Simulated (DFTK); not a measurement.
## SrO under changes of volume

One of the cells (16.901 Å³/atom); the others are scaled copies at fixed shape and fractional positions:

```
Sr O
1.0
     0.00000    2.56630    2.56630
     2.56630    0.00000    2.56630
     2.56630    2.56630    0.00000
Sr O
1 1
Direct
  0.50000 0.50000 0.50000
  0.00000 0.00000 0.00000
```

- Program: DFTK 0.8.2
- Functional: BLYP
- Potentials or basis: SG15 1.2 (PBE)
- Cutoff: 952 eV
- k mesh: 6 × 6 × 6
- Occupations: fermi-dirac, width 0.05 eV
- Spin: no spin polarisation

```csv
volume (Å³/atom),energy over the lowest point (meV/atom),gap on the mesh (eV)
15.887,81.65,3.43
16.225,55.59,3.44
16.563,?,?
16.901,20.05,3.46
17.239,9.28,3.47
17.577,2.60,3.48
17.915,0.00,3.48
```

Question: What does the run at 16.563 Å³/atom give?

Answer: Energy over the lowest point 35.25 meV/atom; gap on the mesh 3.46 eV.

Worked out: A Birch-Murnaghan fit of order 3 (a polynomial in V^(-2/3)) to the other rows has its minimum at 18.01 Å³/atom, just outside them, with B0 = V·E''(V) = 85 GPa and B' = 4.1. It gives 35.29 meV/atom at 16.563 Å³/atom, against the run's 35.25. A straight line through the other rows of the gap, of slope 0.447 eV per unit of ln V, gives 3.45 eV, against the run's 3.46.

Energies are extrapolated to zero smearing.

Caveats: the minimum lies near or beyond the end of the volumes run; the potentials were made for another functional, which shifts forces and pressure.

A mesh can miss the band edges. Spin-orbit coupling on Sr is left out.

Time and hardware: 7 timed runs behind this (BLYP single point; inputs of 2 atoms) took 37 to 49 s of wall time each (median 43 s), on one thread of Intel Xeon Platinum 8259CL (Skylake/Cascade Lake). Launch command: `julia --threads=1 run.jl`. The hosts were shared with other jobs.
